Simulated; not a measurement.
# KNi2S2 (I4/mmm): a series of runs

One crystal, KNi2S2, is run at these levels: r2SCAN, RPBE; tasks: band structure.

Everything below comes from runs of the program. Logs are shortened: lines on timing, memory, paths and dates and some standing lists are left out, and cuts for length are marked.

### 1 Starting point

Symmetry: I4/mmm, No. 139, tetragonal system. The conventional cell has a = 3.791 Å, b = 3.791 Å, c = 12.829 Å, α = 90.00°, β = 90.00°, γ = 90.00°. Around Ni (site symmetry -4m2) lie 4 S at 2.36 Å and 4 Ni at 2.68 Å. Around K (site symmetry 4/mmm) lie 8 S at 3.23 Å. Around S (site symmetry 4mm) lie 4 Ni at 2.36 Å.

### 2 Band structure, r2SCAN, collinear spin, ferromagnetic start

Input file input.yaml:

```yaml
crystal:
  lattice:
    - [-1.8955, 1.8955, 6.4145]
    - [1.8955, -1.8955, 6.4145]
    - [1.8955, 1.8955, -6.4145]
  atoms:
    - { symbol: Ni, position: [0.25, 0.75, 0.5], spin: 1.0 }
    - { symbol: Ni, position: [0.75, 0.25, 0.5], spin: 1.0 }
    - { symbol: K, position: [0.0, 0.0, 0.0] }
    - { symbol: S, position: [0.64, 0.64, 0.0] }
    - { symbol: S, position: [0.36, 0.36, 0.0] }
hamiltonian:
  xc: r2scan
  pseudopotentials: { kind: paw }
magnetization:
  spin_polarized: true
kpoints:
  mp_grid: { grid: [10, 10, 10] }
  band_path:
    path:
      - [[0.0, 0.0, 0.0], [-0.5, 0.5, 0.0], [-0.5, 0.5, -0.0436608275], [-0.2718304138, 0.2718304138, -0.2718304138], [0.0, 0.0, 0.0], [0.5, 0.5, -0.5], [0.2718304138, 0.7281695862, -0.7281695862], [0.0, 0.5, -0.5], [-0.25, 0.75, -0.25], [0.0436608275, 0.9563391725, -0.5], [0.5, 0.5, -0.5]]
      - [[-0.5, 0.5, 0.0], [-0.25, 0.75, -0.25]]
    npoints: 14
scf:
  occupations: { method: fermi_dirac, width: 0.05 }
  n_extra_bands: 12
output:
  forces: true
  stress: true
  eigenvalues: true
  fatbands: true
```

Potentials or basis: built-in PAW.

Launch:

```
$ dft run input.yaml --threads 2 --pin off --max-ram 5632MiB --backend cpu --events-out ev --progress --plain --runs-dir out
```

The program printed:

```text
Warning: RAYON_NUM_THREADS=2 ignored (pool sized by the plan → 2); use --threads N
basis.fft_grid_basis auto: the FFT boxes are laid along the combinations [[1, 0, 1], [0, 1, 1], [0, 0, 1]] of the cell's own vectors, 3.791, 3.791 and 6.952 Å long. The dense box has 30×30×54 points. Along the cell's own vectors, as sized, it would have 54×54×54, 3.24 times as many. Of the 16 symmetry operations that the crystal satisfies within crystal.symmetry.tolerance (time reversal apart; of a slab, those that keep its plane) the dense box along the cell's own vectors carries 16, and the one as laid loses 12 of those. basis.fft_grid_basis: typed keeps the cell's own vectors: state it where this run's energies or levels are differenced outside the engine with another run's, or held beside a run that keeps those vectors.
scf.n_extra_bands = 12 over 29 filled bands (N_el = 57.0): the run solves 41 bands
Engine: dft, x86_64-unknown-linux-gnu
Pseudopotentials: kind: paw
Pseudopotential: Ni, paw, valence charge 18, recommended cutoff 500 eV (meta_gga), Ni.paw
Pseudopotential: K, paw, valence charge 9, recommended cutoff 500 eV (meta_gga), K.paw
Pseudopotential: S, paw, valence charge 6, recommended cutoff 500 eV (meta_gga), S.paw
Functional definition: r2SCAN
  parameter k0 = 0.174
  parameter k1 = 0.065
  parameter a1 = 4.9479
  exchange = r2scan_x(k0 = k0, k1 = k1, a1 = a1)
  correlation = r2scan_c
Crystal: 5 atoms, lattice volume = 92.187 Å³
Basis set: ecut = 500 eV, 2315 PW (Γ), FFT grids on a1+a3, a2+a3, a3, exchange–correlation on 120×120×216 points (64 copies of the dense FFT grid, shifted against one another)
Bands: 41, of which v1, the nominal top of the filled ones, is band 29 counted from 1 (28 counted from 0)
Symmetry: 16 space group operations
Space group: I4/mmm (ITA 139), of the structure as read, at distance tolerance 4.5e-5 Å
Magnetic group: BNS 139.531 (UNI 1191), of the structure as read, at distance tolerance 4.5e-5 Å
k-points: 102 of 1000
Non-local potential: Ni, projectors of the file, l = 0: 3, l = 1: 2, l = 2: 3, l = 3: 1
Non-local potential: K, projectors of the file, l = 0: 3, l = 1: 2, l = 2: 2
Non-local potential: S, projectors of the file, l = 0: 2, l = 1: 2, l = 2: 2
PAW form: soft (Blöchl's): semilocal exchange-correlation on the pseudo side does not see the compensation charge
PAW frozen core: Ni, regenerated for the run's functional (the file was generated under x = pbe(κ = 0.804, μ = 0.2195149727645171), c = pbe(β = 0.06672455060314922))
PAW frozen core: K, regenerated for the run's functional (the file was generated under x = pbe(κ = 0.804, μ = 0.2195149727645171), c = pbe(β = 0.06672455060314922))
[... 30 lines left out ...]
SCF 1 converged in 18 iterations: F = -15048.212327 eV  dr2 = 4.64e-8
this state was not tested for a lower state beside it, because the mixer in use, unlike msr1, does not test its closes by its own steps (another_mixer; see scf.mixing.algorithm and scf.lower_state_search)
NSCF: frozen V_eff on 156 k-points
SCF converged after 18 iterations
Magnetization: 2.9890 μB (29.9945 up, 27.0055 down)
Absolute magnetization: 3.2513 μB (∫|ρ↑−ρ↓|, with the PAW one-centre terms)
Spin contamination: 0.0306 ħ² per cell (⟨S²⟩ above its minimum at these occupations)
Per-site moments (μB) at R_I (Å): [(1.1743381302665497, 0.9747906073696432), (1.1743381302665494, 0.9747906073696432), (0.013858783538612652, 1.3310188081938166), (0.26059971970159757, 0.9747906073696432), (0.26059971970159784, 0.9747906073696432)]
Free energy (F): -15048.212327 eV
Harris-Foulkes:  -15048.212327 eV  (|F-HF|=1.95e-8)
Internal energy: -15048.193882 eV  (E = F + TS)
E sigma→0 (E₀):  -15048.203105 eV
Entropy (-TS):   -0.018445 eV (-3.689 meV/atom)
Fermi energy:    8.875785 eV
--- Per-component energies (eV) ---
  E_band       = -1003.190487
  E_kinetic    = 1028.495135
  E_local      = -12267.771005  (includes V_loc(G=0)·N_el)
  E_nonlocal   = 1362.456188
  E_hartree    = 5307.392797
  E_xc         = -472.459371
  E_vxc        = -604.573290  (∫ρ·V_xc dr)
  E_paw        = -5304.613192  (= ΣΔE_a)
  E_vpaw       = -1172.964302  (= ΣTr[D̂ρ^β])
  E_aug_tail   = 0.000482  (compensation charges beyond the density's cutoff)
  E_vtau       = 36.401835  (kinetic-family band-sum trace: ∫τ·v_τ [+ j·A + Jᵃ·Aᵃ] dr)
  E_ewald      = -4700.679060
  E_core_change = -1.015856  (= ΣΔE_core)
  E_smearing   = -0.018445  (= −TS)
  E_closure    = 0.000000  (closes the sum)
  Σ components = -15048.212327   (vs F -15048.212327, Δ=0.00e0)
--- Forces (eV/Å), atoms counted from 1 ---
  atom   1  Ni     0.00000000     0.00000000     0.00000000
  atom   2  Ni     0.00000000     0.00000000     0.00000000
  atom   3  K      0.00000000     0.00000000     0.00000000
  atom   4  S     -0.00000000    -0.00000000     1.33087065
  atom   5  S      0.00000000     0.00000000    -1.33087065
  max |Σ_I F_I| component: 2.22e-16 eV/Å
--- Stress (GPa, compression-positive) ---
       -4.823150       0.000000       0.000000
        0.000000      -4.823150       0.000000
        0.000000      -0.000000      -3.583233
  P = ⅓ Tr σ = -4.4098 GPa (-44.098 kbar)
--- Band table (eV; the first three rows and the last of 204) ---
  k-point 0 ↑: bands = ["-99.1287", "-99.1210", "-58.1425", "-58.1425", "-58.0979", "-58.0979", "-57.8885", "-57.8794", "-22.6933", "-5.9002", "-5.8733", "-5.3438", "-5.3438", "-4.5183", "2.6161", "3.9847", "4.0762", "4.0762", "4.7934", "4.9002", "4.9002", "6.3855", "6.4663", "6.8892", "6.8932", "7.0843", "7.0843", "8.6045", "8.7200", "8.7200", "11.0868", "12.7097", "13.0880", "13.7313", "14.8755", "15.7025", "15.7025", "17.5680", "17.5766", "17.8989", "18.2418"]
  k-point 1 ↑: bands = ["-99.1283", "-99.1213", "-58.1430", "-58.1379", "-58.1027", "-58.0976", "-57.8881", "-57.8798", "-22.6889", "-5.9196", "-5.8126", "-5.3688", "-5.2551", "-4.5633", "2.7519", "3.9003", "4.0494", "4.1133", "4.6359", "4.8766", "4.8847", "6.3643", "6.4258", "6.6560", "6.8091", "6.8657", "7.2355", "8.4447", "8.4527", "8.5830", "11.6875", "13.2183", "13.5172", "14.1072", "15.0024", "15.6423", "15.7868", "16.7245", "17.3638", "17.4961", "17.5698"]
  k-point 2 ↑: bands = ["-99.1273", "-99.1223", "-58.1442", "-58.1258", "-58.1151", "-58.0966", "-57.8869", "-57.8810", "-22.6777", "-5.9190", "-5.6563", "-5.4341", "-5.0686", "-4.6696", "2.9738", "3.6633", "3.9996", "4.2109", "4.2276", "4.8198", "5.0980", "6.2484", "6.2577", "6.4280", "6.4576", "6.6219", "7.3344", "7.9165", "8.1101", "8.4050", "12.6482", "14.3669", "14.5138", "14.5257", "14.9171", "15.0151", "15.6145", "15.9888", "17.0549", "17.5321", "17.7365"]
  k-point 101 ↓: bands = ["-97.2319", "-97.2233", "-56.2234", "-56.2234", "-56.1734", "-56.1734", "-56.1462", "-56.1358", "-22.6832", "-6.0456", "-5.3326", "-5.3326", "-4.7747", "-4.7158", "3.7718", "3.8759", "4.8968", "4.8968", "5.4121", "5.4121", "6.7252", "7.7246", "7.9374", "7.9769", "7.9819", "8.5786", "8.5786", "9.3815", "10.0333", "10.0333", "12.5319", "12.7020", "12.8661", "14.9126", "15.2651", "15.6090", "15.6090", "16.2872", "17.4133", "17.4133", "17.6644"]
```

bands.tsv:

```text
[... 178 lines left out ...]
```

Wall time 56 s (2 threads of Intel Xeon 6975P-C (Granite Rapids), shared host); peak memory 1.1 GiB.

What came out:

```yaml
Free_energy: -15048.2123 eV
Pressure: -4.4 GPa
Largest_force: 1.331 eV/Å
Band_gap_on_the_k_mesh: none (metal or under the smearing width)
Net_moment: 2.99 μB per cell
Absolute_moment: 3.25 μB per cell
Site_moments: Ni +1.17; K +0.01; S +0.26 μB
```

Forces on the atoms (eV/Å):
```
Ni   0.000  0.000  0.000
Ni   0.000  0.000  0.000
K    0.000  0.000  0.000
S    0.000  0.000  1.331
S    0.000  0.000 -1.331
```

Levels at the corners of the path, in eV from the Fermi level:
Spin up:
```
point  band 26  band 27  band 28  band 29  band 30  band 31  band 32  band 33  band 34  band 35
    Γ    -1.79    -1.79    -0.27    -0.16    -0.16     2.21     3.83     4.21     4.86     6.00
    X    -2.37    -2.21    -2.18    -1.51    -1.51     3.52     4.74     4.80     5.10     7.01
    Y    -2.37    -2.14    -2.12    -1.51    -1.45     3.58     4.74     4.83     5.19     7.03
    S    -2.53    -1.11    -0.84    -0.68    -0.47     3.29     4.15     5.02     6.36     6.62
    Γ    -1.79    -1.79    -0.27    -0.16    -0.16     2.21     3.83     4.21     4.86     6.00
    Z    -1.78    -1.78    -1.49    -0.11    -0.11     3.39     3.55     3.67     5.87     6.17
   S1    -2.53    -1.11    -0.84    -0.68    -0.47     3.29     4.15     5.02     6.36     6.62
    N    -2.55    -1.00    -0.82    -0.75    -0.57     3.53     4.31     4.97     6.03     6.21
    P    -2.37    -2.20    -2.20    -1.51    -1.51     4.01     4.07     4.90     4.90     7.59
   Y1    -2.37    -2.14    -2.12    -1.51    -1.45     3.58     4.74     4.83     5.19     7.03
    Z    -1.78    -1.78    -1.49    -0.11    -0.11     3.39     3.55     3.67     5.87     6.17
    X    -2.37    -2.21    -2.18    -1.51    -1.51     3.52     4.74     4.80     5.10     7.01
    P    -2.37    -2.20    -2.20    -1.51    -1.51     4.01     4.07     4.90     4.90     7.59
```
Spin down:
| point | band 24 | band 25 | band 26 | band 27 | band 28 | band 29 | band 30 | band 31 |
| --- | --- | --- | --- | --- | --- | --- | --- | --- |
| Γ | -0.90 | -0.31 | -0.31 | 0.36 | 0.51 | 1.10 | 1.10 | 2.43 |
| X | -1.72 | -1.25 | -1.23 | -0.69 | -0.69 | 0.41 | 0.41 | 3.98 |
| Y | -1.71 | -1.26 | -1.15 | -0.70 | -0.66 | 0.41 | 0.42 | 4.03 |
| S | -1.24 | -1.18 | -1.10 | 0.03 | 0.44 | 0.62 | 0.91 | 3.56 |
| Γ | -0.90 | -0.31 | -0.31 | 0.36 | 0.51 | 1.10 | 1.10 | 2.43 |
| Z | -0.90 | -0.89 | -0.30 | -0.30 | 0.51 | 1.16 | 1.16 | 3.66 |
| S1 | -1.24 | -1.18 | -1.10 | 0.03 | 0.44 | 0.62 | 0.91 | 3.56 |
| N | -1.24 | -1.23 | -1.19 | 0.18 | 0.25 | 0.66 | 0.85 | 3.84 |
| P | -1.72 | -1.24 | -1.24 | -0.69 | -0.69 | 0.41 | 0.41 | 4.48 |
| Y1 | -1.71 | -1.26 | -1.15 | -0.70 | -0.66 | 0.41 | 0.42 | 4.03 |
| Z | -0.90 | -0.89 | -0.30 | -0.30 | 0.51 | 1.16 | 1.16 | 3.66 |
| X | -1.72 | -1.25 | -1.23 | -0.69 | -0.69 | 0.41 | 0.41 | 3.98 |
| P | -1.72 | -1.24 | -1.24 | -0.69 | -0.69 | 0.41 | 0.41 | 4.48 |

Caveat: the magnetic or orbital state may not be the lowest; the PAW data sets come from PBE, with cores solved anew for the run's functional, which leaves a small shift of forces and pressure; forces of over 1 eV/Å show positions far from the minimum, so gaps and moduli don't describe the material at rest.

(Part 1 of 2 ends here.)
